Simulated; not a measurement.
Runs of the program on YHSe. It takes space group P-6m2 (No. 187, hexagonal). The conventional cell has a = 3.841 Å, b = 3.841 Å, c = 3.916 Å, α = 90.00°, β = 90.00°, γ = 120.00°. Y (site symmetry -6m2) has 3 H at 2.22 Å as nearest neighbours. Se (site symmetry -6m2) has 6 Y at 2.96 Å and 6 H at 2.96 Å as nearest neighbours. H (site symmetry -6m2) has 3 Y at 2.22 Å as nearest neighbours. The cell comes from a database or a generator and needn't be the stable form of this composition.

```csv
level,cutoff (eV),points for each segment of the path,gap on the mesh (eV),pressure (GPa)
PBE0,420,4,2.94,(b)
LDA,420,14,1.36,(a)
PBEsol,420,14,1.40,-3.3
r2SCAN,500,14,2.05,0.0
r2SCAN0,500,4,(c),-0.6
```

Alike in all rows: task band structure; potentials or basis built-in PAW; no spin polarisation; cell as given; k mesh 5 × 5 × 4; smearing fermi-dirac 0.05 eV.

Problem. Estimate the missing entries.

Solution. (a) -5.5; (b) -0.8; (c) 3.29.

Caveats: the PAW data sets come from PBE, with cores solved anew for the run's functional, which leaves a small shift of forces and pressure; the thresholds are loose for stress (some runs).

A k mesh can miss the band edges, and the runs leave out spin-orbit coupling on Se, Y.

Wall-clock times with 3 atoms in the input: PBEsol band structure, 3.9 s; LDA band structure, 5.8 s; r2SCAN band structure, 8 s; PBE0 band structure, 2.8 min; r2SCAN0 band structure, 3.5 min. They ran on 2 threads of Arm Neoverse V1. This isn't a like-for-like benchmark. The hosts were shared, and the program was a development build.
